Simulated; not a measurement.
# SbAs under changes of volume

One of the cells (26.599 Å³/atom); the others are scaled copies at fixed shape and fractional positions:

```xyz
2
Lattice="2.0327 1.1736 3.7166 -2.0327 1.1736 3.7166 0.0000 -2.3472 3.7166" Properties=species:S:1:pos:R:3 pbc="T T T"
Sb    0.0000    0.0000    8.5954
As    0.0000    0.0000    2.5544
```

The cell is a database's computed one.

| Item | Value |
| --- | --- |
| Program | unnamed code |
| Functional | PBE |
| Potentials or basis | all-electron LAPW, scalar-relativistic |
| Cutoff | 272 eV (chosen from the basis error) |
| Basis error allowed | 0.0005 eV/atom |
| k mesh | 8 × 8 × 8 |
| Occupations | fermi-dirac, width 0.05 eV |
| Spin | no spin polarisation |

```csv
volume (Å³/atom),energy over the lowest point (meV/atom),pressure (GPa),largest force (eV/Å)
25.003,?,?,?
25.535,18.54,4.0,0.424
26.067,7.82,2.5,0.287
26.599,1.80,1.1,0.161
27.131,0.00,-0.1,0.044
27.663,2.03,-1.1,0.065
28.194,7.48,-2.1,0.167
```

What does the run at 25.003 Å³/atom give?

Energy over the lowest point 34.46 meV/atom; pressure 5.6 GPa; largest force 0.573 eV/Å.

Worked out: A Birch-Murnaghan fit of order 3 (a polynomial in V^(-2/3)) to the other rows has its minimum at 27.11 Å³/atom with B0 = V·E''(V) = 59 GPa and B' = 4.3 at fixed shape and positions, which overstates the stiffness. It gives 34.47 meV/atom at 25.003 Å³/atom, against the run's 34.46, and -dE/dV = 5.6 GPa, against 5.6.

Energies are extrapolated to zero smearing.

Timing: 7 timed runs behind this (PBE single point; inputs of 2 atoms) took 63 to 86 s of wall time each (median 68 s), on one thread of Intel Xeon at 2.5 GHz (Skylake/Cascade Lake). Launch command: `dft run input.yaml --threads 1 --pin off --max-ram 3072MiB --backend cpu --events-out ev --progress --plain --runs-dir out`. The hosts were shared with other jobs. The program was a development build.
